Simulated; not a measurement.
## TiGa3 as a host for H

Level of theory: DFT r2SCAN, scalar-relativistic, plane waves, PAW.

Settings: cutoff 500 eV, Γ-centred mesh 14×14×14 on the computed 4-atom cell, Gaussian smearing of 0.10 eV; no spin polarisation for the host; each changed cell takes a mesh and smearing chosen by its own gap and starts from the host's moments or customary ones, or runs without spin. Cells and atoms are relaxed to the nearest stationary point that keeps the symmetry of their start (forces under 0.02 to 0.04 eV/Å, stress under 0.1 to 0.2 GPa); energies are at zero smearing, without zero-point or thermal terms.

Relaxed host (gap on the mesh 0 eV):

```
Ti Ga
1.0
    -1.88038    1.88038    4.36796
     1.88038   -1.88038    4.36796
     1.88038    1.88038   -4.36796
Ti Ga
1 3
Cartesian
  0.0000 0.0000 0.0000
  0.0000 0.0000 4.3680
  0.0000 1.8804 2.1840
  1.8804 0.0000 2.1840
```

Cases: (1) 2 H in a 1×1×1 repeat of the cell, at (0.722 0.722 0.000), (0.278 0.278 0.000) in fractions of that repeat, 1.90 Å from the nearest atom of the relaxed host; (2) 1 H in a 1×1×1 repeat of the cell, at (0.722 0.722 0.000) in fractions of that repeat, 1.90 Å from the nearest atom of the relaxed host.

The table gives the energy per H taken from half an H2 molecule (negative: uptake is favourable), the swelling and the final surroundings.

```csv
case,formula,energy per H (eV),ΔV (%),principal strains (%),nearest host atoms of the first H,gap (eV)
1,TiGa3H2,1.03,+13.5,+9.0 +9.0 -4.6,5 (GaTi) from 1.84 Å,0
2,TiGa3H,0.85,+6.0,+4.2 +4.2 -2.5,5 (GaTi) from 1.79 Å,0
```

Each ion keeps what symmetry its start has, so a lower place off a symmetric site can be missed, above all for H.

Relaxed structure of case 2, the lowest per ion:

```
Ti Ga H
1.0
    -1.95994    1.95994    4.26057
     1.95994   -1.95994    4.26057
     1.95994    1.95994   -4.26057
Ti Ga H
1 3 1
Direct
  0.00007 0.00007 0.00000
  0.46739 0.46739 0.00000
  0.73254 0.23254 0.50000
  0.23254 0.73254 0.50000
  0.78969 0.78969 0.00000
```

Cost: 3 runs of about 12 core-minutes in all, on Arm Neoverse V1 (shared hosts).